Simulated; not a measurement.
Input of a run:

Contents of input.yaml:

```yaml
crystal:
  lattice:
    - [3.32, 0.0, 0.0]
    - [0.0, 4.54, 0.0]
    - [-2.7868682953, 0.0, 4.5589330534]
  atoms:
    - { symbol: Cu, position: [0.0, 0.5, 0.5] }
    - { symbol: Cu, position: [0.0, 0.0, 0.0] }
    - { symbol: F, position: [0.256, 0.2, 0.8] }
    - { symbol: F, position: [0.744, 0.7, 0.7] }
    - { symbol: F, position: [0.744, 0.8, 0.2] }
    - { symbol: F, position: [0.256, 0.3, 0.3] }
hamiltonian:
  xc: r2scan
  pseudopotentials: { kind: paw }
kpoints:
  mp_grid: { grid: [9, 6, 6] }
scf:
  occupations: { method: fermi_dirac, width: 0.05 }
output:
  forces: true
  stress: true
  eigenvalues: true
  write_density: true
  write_potential: true
  elf: true
  volumetric_format: npy
relax:
  f_tol: 0.01
  max_steps: 40
  cell: { stress_tol: 0.05 }
```

Potentials or basis: built-in PAW.

Launch:

```console
$ dft run input.yaml --threads 2 --pin off --max-ram 5632MiB --backend cpu --events-out ev --progress --plain --runs-dir out
```

Question: What does it give for the band gap on the k mesh?

Answer: None (metal or under the smearing width).

Question: What does it give for the relaxed cell?

Answer: a = 3.253 Å, b = 4.617 Å, c = 5.334 Å, α = 90.00°, β = 121.19°, γ = 90.00°.

Final structure:
```
CELL_PARAMETERS angstrom
3.25341 0.00000 -0.01142
0.00000 4.61666 0.00000
-2.74666 0.00000 4.57248
ATOMIC_POSITIONS crystal
Cu 0.00000 0.50000 0.50000
Cu 0.00000 0.00000 0.00000
F 0.23981 0.20794 0.79235
F 0.76019 0.70794 0.70765
F 0.76019 0.79206 0.20765
F 0.23981 0.29206 0.29235
```

Caveat: the run has no spin polarisation; semilocal functionals often make such compounds metallic where correlation or magnetic order opens a gap, which also shifts bond lengths. With open d or f shells a metallic result of r2SCAN can be an artefact of self-interaction; +U or a hybrid may open a gap.

Cost: a run of the r2SCAN cell relaxation behind this (6 atoms in its input) needed 4.7 min on 2 threads of Arm Neoverse N1, with a peak memory of 0.72 GiB. The host was shared with other jobs. The program was a development build.
